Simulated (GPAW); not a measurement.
# MoP (P-6m2) in GPAW: settings compared

Aim: see how the results for MoP move with the level of theory and the settings. Levels: vdW-DF, LDA, optB88-vdW. Tasks: band structure.

Everything below comes from runs of GPAW 26.7.0. Logs are shortened: lines on timing, memory, paths and dates and some standing lists are left out, and cuts for length are marked. The log counts tension as positive stress, the text compression.

## (1) The structure

Symmetry: P-6m2, No. 187, hexagonal system. Conventional cell: a = 3.223 Å, b = 3.223 Å, c = 3.191 Å, α = 90.00°, β = 90.00°, γ = 120.00°. Mo (site symmetry -6m2) is surrounded by 6 P at 2.45 Å. P (site symmetry -6m2) is surrounded by 6 Mo at 2.45 Å.

## (2) Band structure, vdW-DF, spin-orbit coupling, no magnetisation

The input, run.py:

```python
import numpy as np
from ase.dft.bandgap import bandgap
from ase.io import read, write
from gpaw import GPAW, PW
from gpaw.spinorbit import soc_eigenstates

atoms = read('MoP.cif')

calc = GPAW(mode=PW(600),
            xc={'name': 'vdW-DF', 'backend': 'libvdwxc'},
            kpts={'size': (7, 7, 6), 'gamma': True},
            occupations={'name': 'fermi-dirac', 'width': 0.05},
            nbands=20,
            convergence={'density': 1e-05, 'energy': 1e-05},
            maxiter=150,
            txt='gpaw.txt')
atoms.calc = calc
energy = atoms.get_potential_energy()
forces = atoms.get_forces()
calc.write('gs.gpw')
write('result.traj', atoms)
print(f'Energy: {energy:.6f} eV')
print('Forces (eV/A):')
print(forces.round(4))
print('Fermi level:', round(calc.get_fermi_level(), 4), 'eV')
print(f'Gap: {bandgap(calc)[0]:.4f} eV, direct: {bandgap(calc, direct=True)[0]:.4f} eV')

path = atoms.cell.bandpath('GMKGALHA,LM,KH', npoints=100, eps=1e-4)
bs_calc = calc.fixed_density(kpts=path, symmetry='off', nbands=30,
                             convergence={'bands': 'CBM+6.0', 'eigenstates': 1e-6}, txt='bands.txt')
bs = bs_calc.band_structure()
bs.write('bs.json')
print(f'Gap on the path: {bandgap(bs_calc)[0]:.4f} eV')

soc = soc_eigenstates(bs_calc, theta=0, phi=0)
np.savetxt('soc_bands.dat', soc.eigenvalues(), fmt='%.4f')
mesh = soc_eigenstates('gs.gpw', theta=0, phi=0)
np.savetxt('soc_mesh.dat', mesh.eigenvalues(), fmt='%.4f')
print('Fermi level with spin-orbit coupling:', round(mesh.fermi_level, 4), 'eV')
```

The input, MoP.cif:

```cif
data_MoP
_cell_length_a 3.22300000
_cell_length_b 3.22300000
_cell_length_c 3.19100000
_cell_angle_alpha 90.00000000
_cell_angle_beta 90.00000000
_cell_angle_gamma 120.00000000
_space_group_name_H-M_alt 'P1'
_space_group_name_Hall 'P 1'
_space_group_IT_number 1
loop_
_space_group_symop_operation_xyz
'x,y,z'
loop_
_atom_site_label
_atom_site_type_symbol
_atom_site_symmetry_multiplicity
_atom_site_Wyckoff_symbol
_atom_site_fract_x
_atom_site_fract_y
_atom_site_fract_z
_atom_site_occupancy
Mo1 Mo 1 a 0.0000000000 0.0000000000 0.0000000000 1
P1 P 1 a 0.3333333333 0.6666666667 0.5000000000 1
```

Potentials or basis: GPAW PAW data sets (gpaw-data 1.2.1), pw.

Command:

```sh
$ OMP_NUM_THREADS=1 python run.py
```

gpaw.txt:

```text
__  _  _
 | _ |_)|_||  |
 |__||  | ||/\| - 26.7.0

Input parameters:
  mode=PW(ecut=600.0),
  convergence={'density': 1e-05, 'energy': 1e-05},
  kpts=MonkhorstPack(size=(7, 7, 6), gamma=True),
  maxiter=150,
  nbands=20,
  occupations=Occupations(name='fermi-dirac', width=0.05),
  xc=XC(name='vdW-DF', backend='libvdwxc')

Diagonalizing LCAO Hamiltonian
Converting LCAO to pw mode

         P

       Mo

Atoms  # Å, Bohr magnetons
|   | symbol |         x |        y |        z |    initial magnetic moments |
|---|--------|-----------|----------|----------|-----------------------------|
| 0 |     Mo |  0.000000 | 0.000000 | 0.000000 | ( 0.0000,  0.0000,  0.0000) |
| 1 |      P | -0.000000 | 1.860800 | 1.595500 | ( 0.0000,  0.0000,  0.0000) |

Unit cell  # Å
| periodic |         x |        y |        z |  lengths |     angles |
|----------|-----------|----------|----------|----------|------------|
|      yes |  3.223000 | 0.000000 | 0.000000 | 3.223000 |  90.000000 |
|      yes | -1.611500 | 2.791200 | 0.000000 | 3.223000 |  90.000000 |
|      yes |  0.000000 | 0.000000 | 3.191000 | 3.191000 | 120.000000 |

Number of symmetries: 12
Symmetry operations  # r_c * U_cc + t_c -> r_c
|    | kind |            matrix            |
|----|------|------------------------------|
|  0 |  σ   |  1, 1, 0,  0,-1, 0,  0, 0, 1 |
|  1 |  C2  |  1, 1, 0,  0,-1, 0,  0, 0,-1 |
|  2 |  E   |  1, 0, 0,  0, 1, 0,  0, 0, 1 |
|  3 |  σ   |  1, 0, 0,  0, 1, 0,  0, 0,-1 |
|  4 |  C3  |  0, 1, 0, -1,-1, 0,  0, 0, 1 |
|  5 |  S3  |  0, 1, 0, -1,-1, 0,  0, 0,-1 |
|  6 |  σ   |  0,-1, 0, -1, 0, 0,  0, 0, 1 |
|  7 |  C2  |  0,-1, 0, -1, 0, 0,  0, 0,-1 |
|  8 |  σ   | -1, 0, 0,  1, 1, 0,  0, 0, 1 |
|  9 |  C2  | -1, 0, 0,  1, 1, 0,  0, 0,-1 |
| 10 |  C3  | -1,-1, 0,  1, 0, 0,  0, 0, 1 |
| 11 |  S3  | -1,-1, 0,  1, 0, 0,  0, 0,-1 |

BZ-sampling:
  Number of BZ points: 294
  Number of IBZ points: 32

  Monkhorst-Pack size: [7, 7, 6]
  Monkhorst-Pack shift: [0.0, 0.0, 0.08333333333333333]

K-points  # in reciprocal-cell coordinates
|     |                                coordinates |     weight |
|-----|--------------------------------------------|------------|
|   0 | (  0.00000000,   0.00000000,   0.00000000) | 0.00340136 |
|   1 | (  0.00000000,   0.00000000,   0.16666667) | 0.00680272 |
|   2 | (  0.00000000,   0.00000000,   0.33333333) | 0.00680272 |
|   3 | (  0.00000000,   0.00000000,   0.50000000) | 0.00340136 |
|   4 | (  0.14285714,   0.00000000,   0.00000000) | 0.02040816 |
|   5 | (  0.14285714,   0.00000000,   0.16666667) | 0.04081633 |
|   6 | (  0.14285714,   0.00000000,   0.33333333) | 0.04081633 |
|   7 | (  0.14285714,   0.00000000,   0.50000000) | 0.02040816 |
|   8 | (  0.28571429,  -0.14285714,   0.00000000) | 0.02040816 |
|   9 | (  0.28571429,  -0.14285714,   0.16666667) | 0.04081633 |
| ... |                                            |            |
|  31 | (  0.42857143,   0.42857143,   0.50000000) | 0.02040816 |

Plane wave coefficients: 972
Cutoff: 600.0 eV

Spin-components: 1 (collinear spins)
Bands:           20
Projectors:      11
Spin-degeneracy: 2
Datatype:        complex128

Parallelization:
  kpt:    1
  domain: 1
  band:   1

Density:
  Valence electrons: 19.0
  Components: 1
  Grid points: [20 20 20]
  Charge: 0.0  # |e|

Potential:
  Grid points: [20 20 20]

species:
  Mo:
    name:    Molybdenum
    Z:       42.0
    valence: 14
    core:    28
    charge:  0.0  # [|e|]
    compensation charges:
      type: gauss
      rc: 0.38  # [Å]
      lmax: 2
    cutoffs:
      filter: 2.16  # [Å]
      core: 1.42  # [Å]
    projectors
    | kind |    occ | energy [eV] | rcut [Å] |
    |------|--------|-------------|----------|
    |   4s |  2.000 |     -64.252 |    1.238 |
    |   5s |  1.000 |      -3.999 |    1.238 |
    |   4p |  6.000 |     -38.444 |    1.296 |
    |   5p |  0.000 |      -1.008 |    1.296 |
    |   4d |  5.000 |      -3.700 |    1.296 |
    |    d |        |      23.512 |    1.296 |

    Using partial waves for Mo as LCAO basis

  P:
    name:    Phosphorus
    Z:       15.0
    valence: 5
    core:    10
    charge:  0.0  # [|e|]
    compensation charges:
      type: gauss
      rc: 0.30  # [Å]
      lmax: 2
    cutoffs:
      filter: 1.69  # [Å]
      core: 1.81  # [Å]
    projectors
    | kind |    occ | energy [eV] | rcut [Å] |
    |------|--------|-------------|----------|
    |   3s |  2.000 |     -13.940 |    0.953 |
    |   3p |  3.000 |      -5.481 |    0.953 |
    |    s |        |      13.271 |    0.953 |
    |    p |        |      21.731 |    0.953 |
    |    d |        |       0.000 |    0.953 |

    Using partial waves for P as LCAO basis

Reference energy: -119445.052546  # eV

eigensolver:
  PPCG
  Converge bands: occupied
  niter=2

density mixing:
  MSR1-Mixer
  Pratt-step length: 0.05
  Maximum mixing coefficient: 0.75
  Old densities: 10
  SVD Regularization: 0.005
  Good broyden scale: 1.0
  Trust region scale: 1.0
  Backstep threshold: 4.0
  History deletion threshold: 6.0
  Fourier metric: weight=20.0, sigma=0.015

occupation numbers:
  Fermi-Dirac:
    width: 0.0500  # eV

poisson solver:
  ecut: 4800.0  # eV

xc functional:
  name: vdW-DF with libvdwxc
  Mode: serial
  Semilocal: GGA_X_PBE_R+LDA_C_PW with 2 nearest neighbor stencil
  Local blocksize: 40 x 40 x 40
  PAW datasets: revPBE

convergence criteria:
- Maximum integral of absolute [dens]ity change: 1e-05 electrons / valence electron
- Maximum [total energy] change in last 3 cyles: 1e-05 eV / valence electron
- Maximum integral of absolute [eigenst]ate change: 4e-08 eV^2 / valence electron
maximum number of iterations: 150

SCF iterations
|iter     | |      energy | eigst |  dens |
|---------|-|-------------|-------|-------|
|iter:   1| |  -78.950127 | +0.49 |       |
|iter:   2| |  -78.637080 | -1.88 | -1.00 |
|iter:   3| |  -77.937899 | -1.29 | -1.07 |
|iter:   4| |  -77.942188 | -2.97 | -1.64 |
|iter:   5| |  -77.951936 | -2.70 | -1.89 |
|iter:   6| |  -77.952167 | -4.46 | -2.59 |
|iter:   7| |  -77.952180 | -5.52 | -3.33 |
|iter:   8| |  -77.952180c| -7.21 | -4.08 |
|iter:   9| |  -77.952180c| -8.48c| -4.76 |
|iter:  10| |  -77.952180c| -8.80c| -5.47c|

Converged in 10 steps
Energy contributions relative to reference atoms: (reference = -119445.052546)

Energy contributions:
  Kinetic:           9.107991
  Coulomb:         -11.368681
  Zero:             -0.448631
  External:          0.000000
  Xc:              -75.238382
  Entropy:          -0.008953
  Spinorbit:         0.000000
  ----------------------------
  Free energy:     -77.956657
  Extrapolated:    -77.952180

dipole moment: (-7.791534, -9.310318, -11.840005)  # |e|*Ang

Fermi level: 12.403
Eigenvalues  # (at kpt = [0.000, 0.000, 0.000])
| band index |      eig [eV] | occ [0-2] |
|------------|---------------|-----------|
|          0 |       -48.842 |     2.000 |
|          1 |       -23.081 |     2.000 |
|          2 |       -22.848 |     2.000 |
|          3 |       -22.848 |     2.000 |
|          4 |        -1.356 |     2.000 |
|          5 |         8.482 |     2.000 |
[... 9 lines left out ...]
|         15 |        21.491 |     0.000 |
|         16 |        21.629 |     0.000 |
|        ... |               |           |
|         19 |        31.050 |     0.000 |

No gap
No difference between direct/indirect transitions

Forces  # eV/Ang
|        x |       y |       z |
|----------|---------|---------|
|  0.00000 | 0.00000 | 0.00000 |  # Mo   0
| -0.00000 | 0.00000 | 0.00000 |  # P    1

# Writing to gs.gpw (mode='')
```

Run time: 17 s. Hardware: 1 thread of Intel Xeon 6975P-C (Granite Rapids), shared host; peak memory 0.27 GiB.

Results:

```
Free energy             : -77.9567 eV
Band gap along the path : none (metal or under the smearing width)
```

Levels at the corners of the path, in eV from the Fermi level:
| point | band 15 | band 16 | band 17 | band 18 | band 19 | band 20 | band 21 | band 22 |
| --- | --- | --- | --- | --- | --- | --- | --- | --- |
| Γ | -3.14 | -3.14 | -0.63 | -0.63 | 0.28 | 0.28 | 0.38 | 0.38 |
| M | -3.50 | -3.50 | -1.21 | -1.21 | -0.36 | -0.36 | 1.75 | 1.75 |
| K | -3.68 | -3.63 | -1.45 | -1.37 | -0.10 | 0.06 | 0.77 | 0.79 |
| Γ | -3.14 | -3.14 | -0.63 | -0.63 | 0.28 | 0.28 | 0.38 | 0.38 |
| A | -2.59 | -2.59 | -1.62 | -1.62 | -1.47 | -1.47 | 1.37 | 1.37 |
| L | -4.31 | -4.31 | -0.85 | -0.85 | 1.46 | 1.46 | 1.85 | 1.85 |
| H | -3.13 | -3.11 | -1.18 | -1.12 | 1.57 | 1.57 | 3.25 | 3.34 |
| A | -2.59 | -2.59 | -1.62 | -1.62 | -1.47 | -1.47 | 1.37 | 1.37 |
| L | -4.31 | -4.31 | -0.85 | -0.85 | 1.46 | 1.46 | 1.85 | 1.85 |
| M | -3.50 | -3.50 | -1.21 | -1.21 | -0.36 | -0.36 | 1.75 | 1.75 |
| K | -3.68 | -3.63 | -1.45 | -1.37 | -0.10 | 0.06 | 0.77 | 0.79 |
| H | -3.13 | -3.11 | -1.18 | -1.12 | 1.57 | 1.57 | 3.25 | 3.34 |

Caveat: spin-orbit coupling was added after a scalar SCF, so levels and gaps hold it while energy, forces, pressure and moments don't; this program's spin-orbit splittings come out too wide for heavy elements; the PAW data sets were made with another functional, which shifts forces and pressure a little.

## (3) Band structure, LDA, spin-orbit coupling, no magnetisation

The input, run.py:

```python
import numpy as np
from ase import Atoms
from ase.dft.bandgap import bandgap
from ase.io import write
from ase.units import GPa
from gpaw import GPAW, PW
from gpaw.spinorbit import soc_eigenstates

atoms = Atoms(['Mo', 'P'],
              cell=[[3.223, 0.0, 0.0],
                    [-1.6115, 2.7911998764, 0.0],
                    [0.0, 0.0, 3.191]],
              scaled_positions=[[0.0, 0.0, 0.0],
                                [0.3333333333, 0.6666666667, 0.5]],
              pbc=True)

calc = GPAW(mode=PW(600),
            xc='LDA',
            kpts={'size': (7, 7, 6), 'gamma': True},
            occupations={'name': 'fermi-dirac', 'width': 0.05},
            nbands=20,
            convergence={'density': 1e-05, 'energy': 1e-05},
            maxiter=150,
            txt='gpaw.txt')
atoms.calc = calc
energy = atoms.get_potential_energy()
forces = atoms.get_forces()
stress = atoms.get_stress()
calc.write('gs.gpw')
write('result.traj', atoms)
print(f'Energy: {energy:.6f} eV')
print('Forces (eV/A):')
print(forces.round(4))
print('Stress (GPa):', (stress / GPa).round(3))
print('Fermi level:', round(calc.get_fermi_level(), 4), 'eV')
print(f'Gap: {bandgap(calc)[0]:.4f} eV, direct: {bandgap(calc, direct=True)[0]:.4f} eV')

path = atoms.cell.bandpath('GMKGALHA,LM,KH', npoints=80, eps=1e-4)
bs_calc = calc.fixed_density(kpts=path, symmetry='off', nbands=30,
                             convergence={'bands': 'CBM+6.0', 'eigenstates': 1e-6}, txt='bands.txt')
bs = bs_calc.band_structure()
bs.write('bs.json')
print(f'Gap on the path: {bandgap(bs_calc)[0]:.4f} eV')

soc = soc_eigenstates(bs_calc, theta=90, phi=45)
np.savetxt('soc_bands.dat', soc.eigenvalues(), fmt='%.4f')
mesh = soc_eigenstates('gs.gpw', theta=90, phi=45)
np.savetxt('soc_mesh.dat', mesh.eigenvalues(), fmt='%.4f')
print('Fermi level with spin-orbit coupling:', round(mesh.fermi_level, 4), 'eV')
```

Potentials or basis: the program's PAW data sets (release 1.2.1) made for this functional, pw.

Command:

```sh
$ OMP_NUM_THREADS=1 python run.py
```

gpaw.txt:

```text
__  _  _
 | _ |_)|_||  |
 |__||  | ||/\| - 26.7.0

Input parameters:
  mode=PW(ecut=600.0),
  convergence={'density': 1e-05, 'energy': 1e-05},
  kpts=MonkhorstPack(size=(7, 7, 6), gamma=True),
  maxiter=150,
  nbands=20,
  occupations=Occupations(name='fermi-dirac', width=0.05),
  xc=XC(name='LDA')

Diagonalizing LCAO Hamiltonian
Converting LCAO to pw mode

         P

       Mo

Atoms  # Å, Bohr magnetons
|   | symbol |         x |        y |        z |    initial magnetic moments |
|---|--------|-----------|----------|----------|-----------------------------|
| 0 |     Mo |  0.000000 | 0.000000 | 0.000000 | ( 0.0000,  0.0000,  0.0000) |
| 1 |      P | -0.000000 | 1.860800 | 1.595500 | ( 0.0000,  0.0000,  0.0000) |

Unit cell  # Å
| periodic |         x |        y |        z |  lengths |     angles |
|----------|-----------|----------|----------|----------|------------|
|      yes |  3.223000 | 0.000000 | 0.000000 | 3.223000 |  90.000000 |
|      yes | -1.611500 | 2.791200 | 0.000000 | 3.223000 |  90.000000 |
[... 161 lines left out ...]
|iter:   9| |  -20.083910c| -7.71c| -4.93 |
|iter:  10| |  -20.083910c| -8.94c| -5.51c|

Converged in 10 steps
Energy contributions relative to reference atoms: (reference = -119292.418845)

Energy contributions:
  Kinetic:          -5.095282
  Coulomb:           1.606443
  Zero:             -0.287418
  External:          0.000000
  Xc:              -16.303080
  Entropy:          -0.009146
  Spinorbit:         0.000000
  ----------------------------
  Free energy:     -20.088483
  Extrapolated:    -20.083910

dipole moment: (-7.872365, -9.351999, -11.915758)  # |e|*Ang

Fermi level: 12.115
Eigenvalues  # (at kpt = [0.000, 0.000, 0.000])
| band index |      eig [eV] | occ [0-2] |
|------------|---------------|-----------|
|          0 |       -48.886 |     2.000 |
|          1 |       -23.148 |     2.000 |
|          2 |       -22.904 |     2.000 |
|          3 |       -22.904 |     2.000 |
|          4 |        -1.667 |     2.000 |
|          5 |         8.029 |     2.000 |
[... 9 lines left out ...]
|         15 |        21.147 |     0.000 |
|         16 |        21.147 |     0.000 |
|        ... |               |           |
|         19 |        30.459 |     0.000 |

No gap
No difference between direct/indirect transitions

Forces  # eV/Ang
|       x |        y |       z |
|---------|----------|---------|
| 0.00000 |  0.00000 | 0.00000 |  # Mo   0
| 0.00000 | -0.00000 | 0.00000 |  # P    1

Stress tensor  # eV/Ang^3
|        x |        y |        z |
|----------|----------|----------|
| 0.039227 | 0.000000 | 0.000000 |
| 0.000000 | 0.039227 | 0.000000 |
| 0.000000 | 0.000000 | 0.059807 |

# Writing to gs.gpw (mode='')
```

stdout:

```text
Energy: -20.083910 eV
Forces (eV/A):
[[ 0.  0.  0.]
 [ 0. -0.  0.]]
Stress (GPa): [6.285 6.285 9.582 0.    0.    0.   ]
Fermi level: 12.1154 eV
Gap: 0.0000 eV, direct: 0.0000 eV
Gap on the path: 0.0000 eV
Fermi level with spin-orbit coupling: 12.1165 eV
```

Run time: 18 s. Hardware: 1 thread of Intel Xeon Platinum 8488C (Sapphire Rapids), shared host; peak memory 0.25 GiB.

Results:

| Quantity | Value |
| --- | --- |
| Free energy | -20.0885 eV |
| Pressure | -7.4 GPa |
| Band gap along the path | none (metal or under the smearing width) |

Stress tensor (GPa, compression positive):
```
-6.28  0.00  0.00
 0.00 -6.28  0.00
 0.00  0.00 -9.58
```

Levels at the corners of the path, in eV from the Fermi level:
| point | band 14 | band 15 | band 16 | band 17 | band 18 | band 19 | band 20 | band 21 | band 22 | band 23 |
| --- | --- | --- | --- | --- | --- | --- | --- | --- | --- | --- |
| Γ | -3.22 | -3.15 | -3.15 | -0.62 | -0.62 | 0.31 | 0.31 | 0.41 | 0.41 | 4.18 |
| M | -3.81 | -3.64 | -3.64 | -1.17 | -1.17 | -0.33 | -0.33 | 1.78 | 1.78 | 2.40 |
| K | -5.08 | -3.65 | -3.61 | -1.46 | -1.38 | -0.07 | 0.08 | 0.71 | 0.73 | 0.80 |
| Γ | -3.22 | -3.15 | -3.15 | -0.62 | -0.62 | 0.31 | 0.31 | 0.41 | 0.41 | 4.18 |
| A | -2.64 | -2.58 | -2.58 | -1.65 | -1.65 | -1.51 | -1.51 | 1.34 | 1.34 | 2.99 |
| L | -5.18 | -4.30 | -4.30 | -0.94 | -0.94 | 1.49 | 1.49 | 1.84 | 1.84 | 3.62 |
| H | -5.52 | -3.15 | -3.13 | -1.24 | -1.19 | 1.54 | 1.55 | 3.31 | 3.41 | 4.20 |
| A | -2.64 | -2.58 | -2.58 | -1.65 | -1.65 | -1.51 | -1.51 | 1.34 | 1.34 | 2.99 |
| L | -5.18 | -4.30 | -4.30 | -0.94 | -0.94 | 1.49 | 1.49 | 1.84 | 1.84 | 3.62 |
| M | -3.81 | -3.64 | -3.64 | -1.17 | -1.17 | -0.33 | -0.33 | 1.78 | 1.78 | 2.40 |
| K | -5.08 | -3.65 | -3.61 | -1.46 | -1.38 | -0.07 | 0.08 | 0.71 | 0.73 | 0.80 |
| H | -5.52 | -3.15 | -3.13 | -1.24 | -1.19 | 1.54 | 1.55 | 3.31 | 3.41 | 4.20 |

Caveat: spin-orbit coupling was added after a scalar SCF, so levels and gaps hold it while energy, forces, pressure and moments don't; this program's spin-orbit splittings come out too wide for heavy elements.

[end of part 1 of 2]
